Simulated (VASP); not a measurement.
# InP (F-43m) in VASP: a series of runs

The runs below take InP through single point, with PBE.

All numbers are computed with VASP 6.6.1; they aren't measurements. Logs are shortened: lines on timing, memory, paths and dates and some standing lists are left out, and cuts for length are marked.

### 1 The undisturbed crystal

The structure is cubic, space group F-43m (No. 216). Conventional cell: a = 5.861 Å, b = 5.861 Å, c = 5.861 Å, α = 90.00°, β = 90.00°, γ = 90.00°. Around In (site symmetry -43m) lie 4 P at 2.54 Å. Around P (site symmetry -43m) lie 4 In at 2.54 Å.

### 2 Single point, PBE (grid = ENCUT=400 dk=0.45 cell=3x3x2 ISMEAR=0 SIGMA=0.2 LREAL=Auto EDIFF=1e-06)

Input file INCAR:

```
PREC = Accurate
ENCUT = 400
EDIFF = 1E-6
ISMEAR = 0
SIGMA = 0.2
LREAL = Auto
LASPH = True
NELM = 120
ALGO = Fast
ISIF = 2
LWAVE = False
LCHARG = False
GGA = PE
NBANDS = 174
```

Input file KPOINTS:

```
Automatic mesh
0
Gamma
  2 2 3
```

Input file POSCAR:

```
InP
1.0
    0.0000000000      8.7915000000      8.7915000000
    8.7915000000      0.0000000000      8.7915000000
    5.8610000000      5.8610000000      0.0000000000
In P
18 18
Direct
    0.0000000000      0.0000000000      0.0000000000
    0.0000000000      0.0000000000      0.5000000000
    0.0000000000      0.3333333333      0.0000000000
    0.0000000000      0.3333333333      0.5000000000
    0.0000000000      0.6666666667      0.0000000000
    0.0000000000      0.6666666667      0.5000000000
    0.3333333333      0.0000000000      0.0000000000
    0.3333333333      0.0000000000      0.5000000000
    0.3333333333      0.3333333333      0.0000000000
    0.3333333333      0.3333333333      0.5000000000
    0.3333333333      0.6666666667      0.0000000000
    0.3333333333      0.6666666667      0.5000000000
    0.6666666667      0.0000000000      0.0000000000
    0.6666666667      0.0000000000      0.5000000000
    0.6666666667      0.3333333333      0.0000000000
    0.6666666667      0.3333333333      0.5000000000
    0.6666666667      0.6666666667      0.0000000000
    0.6666666667      0.6666666667      0.5000000000
    0.2500000000      0.2500000000      0.3750000000
    0.2500000000      0.2500000000      0.8750000000
    0.2500000000      0.5833333333      0.3750000000
    0.2500000000      0.5833333333      0.8750000000
    0.2500000000      0.9166666667      0.3750000000
    0.2500000000      0.9166666667      0.8750000000
    0.5833333333      0.2500000000      0.3750000000
    0.5833333333      0.2500000000      0.8750000000
    0.5833333333      0.5833333333      0.3750000000
    0.5833333333      0.5833333333      0.8750000000
    0.5833333333      0.9166666667      0.3750000000
    0.5833333333      0.9166666667      0.8750000000
    0.9166666667      0.2500000000      0.3750000000
    0.9166666667      0.2500000000      0.8750000000
    0.9166666667      0.5833333333      0.3750000000
    0.9166666667      0.5833333333      0.8750000000
    0.9166666667      0.9166666667      0.3750000000
    0.9166666667      0.9166666667      0.8750000000
```

Potentials or basis: VASP PAW PBE potentials, release 64 (In_d, P).

Launch:

```sh
$ cat potpaw_PBE.64/In_d/POTCAR potpaw_PBE.64/P/POTCAR > POTCAR
$ mpirun -np 1 vasp_std > vasp.out
```

OUTCAR:

```text
PREC = Accurate
   ENCUT = 400
   EDIFF = 1E-6
   ISMEAR = 0
   LREAL = Auto
   LASPH = True
   NELM = 120
   ISIF = 2
   GGA = PE

 Found      6 irreducible k-points:

 Following reciprocal coordinates:
            Coordinates               Weight
  0.000000  0.000000  0.000000      1.000000
  0.500000  0.000000  0.000000      2.000000
  0.500000  0.500000  0.000000      1.000000
  0.000000  0.000000  0.333333      2.000000
  0.500000  0.000000  0.333333      4.000000
  0.500000  0.500000  0.333333      2.000000
   k-points           NKPTS =      6   k-points in BZ     NKDIM =      6   number of bands    NBANDS=    174
   number of dos      NEDOS =    301   number of ions     NIONS =     36
   total plane-waves  NPLWV = 381024
   dimension x,y,z NGX =    84 NGY =   84 NGZ =   54
   dimension x,y,z NGXF=   168 NGYF=  168 NGZF=  108
   ions per type =              18  18
   NGX,Y,Z   is equivalent  to a cutoff of  11.23, 11.23, 10.83 a.u.
   NGXF,Y,Z  is equivalent  to a cutoff of  22.46, 22.46, 21.66 a.u.
 SYSTEM =  unknown system
   PREC   = accura    normal or accurate (medium, high low for compatibility)
   ISTART =      0    job   : 0-new  1-cont  2-samecut
   ICHARG =      2    charge: 1-file 2-atom 10-const
   ISPIN  =      1    spin polarized calculation?
   LNONCOLLINEAR =      F non collinear calculations
   LSORBIT =      F    spin-orbit coupling
   LASPH  =      T    aspherical Exc in radial PAW
   ENCUT  =  400.0 eV  29.40 Ry    5.42 a.u.  20.28 20.28 13.52*2*pi/ulx,y,z
   NELM   =    120;   NELMIN=  2; NELMDL= -5     # of ELM steps
   EDIFF  = 0.1E-05   stopping-criterion for ELM
   LREAL  =      T    real-space projection
   EDIFFG = 0.1E-04   stopping-criterion for IOM
   NSW    =      0    number of steps for IOM
   IBRION =     -1    ionic relax: 0-MD 1-quasi-New 2-CG
   NFREE  =      0    steps in history (QN), initial steepest desc. (CG)
   ISIF   =      2    stress and relaxation
   ISYM   =      2    0-nonsym 1-usesym 2-fastsym
   POTIM  = 0.5000    time-step for ionic-motion
   TEBEG  =    0.0;   TEEND  =   0.0 temperature during run
   PSTRESS=    0.0 pullay stress
   NELECT =     324.0000    total number of electrons
   NUPDOWN=      -1.0000    fix difference up-down
   EMIN   =  10.00;   EMAX   =-10.00  energy-range for DOS
   EFERMI =   0.00;   METHOD = LEGACY
   ISMEAR =     0;   SIGMA  =   0.20  broadening in eV -4-tet -1-fermi 0-gaus
   EFERMI_NEDOS =   21; number of points for ismear=-14 and -15
   IALGO  =     68    algorithm
   IMIX   =      4    mixing-type and parameters
     AMIX     =   0.40;   BMIX     =  1.00
     AMIX_MAG =   1.60;   BMIX_MAG =  1.00
  volume/ion in A,a.u.               =      25.17       169.83
  Fermi-wavevector in a.u.,A,eV,Ry     =   1.162021  2.195901 18.371846  1.350293
  Thomas-Fermi vector in A             =   2.298587
   LORBIT       =      0    0 simple, 1 ext, 2 COOP (PROOUT), +10 PAW based schemes
   GGA     = PE    functional components
   LHFCALC =     F    Hartree Fock is set to
   AEXX    =    0.0000 exact exchange contribution
   IVDW    =     0    specifies the selected vdW correction
   LEPSILON=     F    determine dielectric tensor
   LRPA    =     F    only Hartree local field effects (RPA)
 non-spin polarized calculation
 RMM-DIIS sequential band-by-band and
 Gauss-broadening in eV      SIGMA  =   0.20
  energy-cutoff  :      400.00
  volume of cell :      906.00
 maximum number of plane-waves:     16517
 NGX is ok and might be reduce to    84
   NGX = 41   NGY = 41   NGZ = 27

 number of electron     323.9999991 magnetization

 Free energy of the ion-electron system (eV)
  ---------------------------------------------------
  ext. energy  EPLUGINS =         0.00000000
  ---------------------------------------------------
  free energy    TOTEN  =      -150.67222935 eV

  energy without entropy =     -150.67085204  energy(sigma->0) =     -150.67154069

 E-fermi :   5.5781     XC(G=0):  -9.2800

 val. band max:        5.1958565730   @ k =   0.0000   0.0000   0.0000
 cond. band min:       5.9054649835   @ k =   0.0000   0.0000   0.0000
 fundamental gap:      0.7096084105
 Fermi energy:         5.5781169265

 k-point     1 :       0.0000    0.0000    0.0000
  band No.  band energies     occupation
      1      -9.1595      2.00000
      2      -9.1595      2.00000
      3      -9.1595      2.00000
      4      -9.1595      2.00000
      5      -9.1426      2.00000
      6      -9.1426      2.00000
[... 166 lines left out ...]
    173       7.4479      0.00000
    174       7.8356      0.00000

 k-point     2 :       0.5000    0.0000    0.0000
  band No.  band energies     occupation
      1      -9.1824      2.00000
      2      -9.1595      2.00000
      3      -9.1595      2.00000
      4      -9.1584      2.00000
      5      -9.1584      2.00000
      6      -9.1293      2.00000
[... 166 lines left out ...]
    173       7.8605      0.00000
    174       7.9193      0.00000

 k-point     3 :       0.5000    0.5000    0.0000
  band No.  band energies     occupation
      1      -9.1824      2.00000
      2      -9.1595      2.00000
      3      -9.1595      2.00000
      4      -9.1595      2.00000
      5      -9.1595      2.00000
      6      -9.1390      2.00000
[... 166 lines left out ...]
    173       7.8492      0.00000
    174       7.8926      0.00000

 k-point     4 :       0.0000    0.0000    0.3333
  band No.  band energies     occupation
      1      -9.1595      2.00000
      2      -9.1426      2.00000
      3      -9.1426      2.00000
      4      -9.1401      2.00000
      5      -9.1401      2.00000
      6      -9.1401      2.00000
[... 166 lines left out ...]
    173       7.9312      0.00000
    174       7.9432      0.00000

 k-point     5 :       0.5000    0.0000    0.3333
  band No.  band energies     occupation
      1      -9.1595      2.00000
      2      -9.1595      2.00000
      3      -9.1584      2.00000
      4      -9.1390      2.00000
      5      -9.1390      2.00000
      6      -9.1390      2.00000
[... 166 lines left out ...]
    173       8.4609      0.00000
    174       8.5749      0.00000

 k-point     6 :       0.5000    0.5000    0.3333
  band No.  band energies     occupation
      1      -9.1595      2.00000
      2      -9.1584      2.00000
      3      -9.1584      2.00000
      4      -9.1390      2.00000
      5      -9.1390      2.00000
      6      -9.1293      2.00000
[... 166 lines left out ...]
    173       8.5199      0.00000
    174       8.7967      0.00000

------------------------ aborting loop because EDIFF is reached ----------------------------------------

  FORCE on cell =-STRESS in cart. coord.  units (eV):
  Direction    XX          YY          ZZ          XY          YZ          ZX
  --------------------------------------------------------------------------------------
  -------------------------------------------------------------------------------------
  Total       18.4483167     18.4483167     18.4841182      0.0010450      0.0038666      0.0038665
  in kB       32.6241833     32.6241833     32.6874952      0.0018480      0.0068377      0.0068375
  external PRESSURE =      32.6452873 kB  Pullay stress =       0.0000000 kB

 VOLUME and BASIS-vectors are now :
 -----------------------------------------------------------------------------
  energy-cutoff  :      400.00
  volume of cell :      906.00
      direct lattice vectors                 reciprocal lattice vectors
     0.000000000  8.791500000  8.791500000    -0.056873116  0.056873116  0.056873116
     8.791500000  0.000000000  8.791500000     0.056873116 -0.056873116  0.056873116
     5.861000000  5.861000000  0.000000000     0.085309674  0.085309674 -0.085309674

 POSITION                                       TOTAL-FORCE (eV/Angst)
 -----------------------------------------------------------------------------------
      0.00000      0.00000      0.00000         0.000037      0.000037      0.000533
      2.93050      2.93050      0.00000         0.000037      0.000037      0.000533
      2.93050      0.00000      2.93050         0.000037      0.000037      0.000533
      5.86100      2.93050      2.93050         0.000037      0.000037      0.000533
      5.86100      0.00000      5.86100         0.000037      0.000037      0.000533
      8.79150      2.93050      5.86100         0.000037      0.000037      0.000533
[... 28 lines left out ...]
     10.25675     10.25675     16.11775        -0.000037     -0.000037     -0.000533
     13.18725     13.18725     16.11775        -0.000037     -0.000037     -0.000533
 -----------------------------------------------------------------------------------
    total drift:                               -0.022916     -0.022916      0.013112

  FREE ENERGIE OF THE ION-ELECTRON SYSTEM (eV)
  ---------------------------------------------------
  free  energy   TOTEN  =      -150.6722293531 eV

  energy  without entropy=     -150.6708520358  energy(sigma->0) =     -150.67154069
```

Wall time 22 min (1 thread of Intel Xeon Platinum 8559C (Emerald Rapids), shared host); peak memory 0.99 GiB.

The run converged, but some of its settings lie outside the range that counts as converged, so its numbers aren't taken as properties of the crystal.

Results:

```yaml
Free_energy: -150.6722 eV
Pressure: 3.3 GPa
Band_gap_on_the_k_mesh: 0.71 eV
```

Caveat: spin-orbit coupling is left out, which moves the levels of the heavy elements.

### 3 Single point, PBE (grid = ENCUT=400 dk=0.45 cell=3x3x2 ISMEAR=0 SIGMA=0.05 LREAL=Auto EDIFF=0.0001)

Changes to INCAR since step 2:

```diff
@@ -2,5 +2,5 @@
 ENCUT = 400
-EDIFF = 1E-6
+EDIFF = 1E-4
 ISMEAR = 0
-SIGMA = 0.2
+SIGMA = 0.05
 LREAL = Auto
```

KPOINTS is that of step 2.

POSCAR is that of step 2.

Potentials or basis: VASP PAW PBE potentials, release 64 (In_d, P).

Launch:

```sh
$ cat potpaw_PBE.64/In_d/POTCAR potpaw_PBE.64/P/POTCAR > POTCAR
$ mpirun -np 1 vasp_std > vasp.out
```

Wall time 14 min (1 thread of Intel Xeon Platinum 8559C (Emerald Rapids), shared host); peak memory 0.97 GiB.

The run converged, but some of its settings lie outside the range that counts as converged, so its numbers aren't taken as properties of the crystal.

Results:

```yaml
Free_energy: -150.6721 eV
Pressure: 3.4 GPa
Band_gap_on_the_k_mesh: 0.71 eV
```

Caveat: spin-orbit coupling is left out, which moves the levels of the heavy elements.

### 4 The reference run

An earlier run on the cell as given: functional PBEsol; potentials or basis VASP PAW PBE potentials, release 64 (In_d, P); cutoff 520 eV; k mesh 8 × 8 × 8; occupations fermi-dirac, width 0.05 eV; no spin polarisation.

- Pressure: 0.6 GPa
- Band gap on the k mesh: 0.61 eV, direct
